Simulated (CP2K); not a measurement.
Runs of CP2K 2026.2 on NaF (Villiaumite). The structure is cubic, space group Fm-3m (No. 225). The conventional cell has a = 4.640 Å, b = 4.640 Å, c = 4.640 Å, α = 90.00°, β = 90.00°, γ = 90.00°. Na (site symmetry m-3m) is surrounded by 6 F at 2.32 Å. F (site symmetry m-3m) has 6 Na at 2.32 Å as nearest neighbours. 

```csv
task,level,potentials or basis,cell,k mesh,EPS_DEFAULT,NGRIDS,EXTRAPOLATION,optimiser,most steps,gap on the mesh (eV),pressure (GPa),relaxed volume (Å³/atom)
relaxation of cell and atoms,WC,"POTENTIAL_UZH Na GTH-PBE-q9, F GTH-PBE-q7; TZVP-MOLOPT-PBE-GTH basis",relaxed,8 × 8 × 8,1.0E-9,5,USE_PREV_P,BFGS,40,6.10,0.0,12.75
relaxation of cell and atoms,PBE,"POTENTIAL_UZH Na GTH-PBE-q9, F GTH-PBE-q7; TZVP-MOLOPT-PBE-GTH basis",relaxed,8 × 8 × 8,1.0E-9,5,USE_PREV_P,BFGS,40,5.99,0.0,(a)
relaxation of cell and atoms,PBEsol,"POTENTIAL_UZH Na GTH-PBE-q9, F GTH-PBE-q7; TZVP-MOLOPT-PBE-GTH basis",relaxed,8 × 8 × 8,1.0E-9,5,USE_PREV_P,BFGS,40,(c),0.0,12.62
relaxation of cell and atoms,LDA,"POTENTIAL_UZH Na GTH-PBE-q9, F GTH-PBE-q7; TZVP-MOLOPT-PBE-GTH basis",relaxed,8 × 8 × 8,1.0E-9,5,USE_PREV_P,BFGS,40,6.15,0.0,(b)
```

Alike in all rows: no spin polarisation; smearing fermi-dirac 0.05 eV.

Q: Fill in the values left out.

A: (a) 13.15; (b) 11.68; (c) 6.06.

Caveats: the basis of atomic orbitals isn't converged, which shifts pressures, moduli and gaps; the potentials were made for another functional, which shifts forces and pressure (some runs); the run breaks the cell's symmetry a little (some runs).

Wall-clock times with 2 atoms in the input: PBEsol cell relaxation, 91 s; PBE cell relaxation, 1.7 min; LDA cell relaxation, 1.8 min; WC cell relaxation, 2 min. They ran on one thread of Arm Neoverse V1. Launch command: `OMP_NUM_THREADS=1 cp2k.psmp -i naf_vcrelax.inp -o naf_vcrelax.out`. Each time covers all that its run computed. The hosts were shared with other jobs.
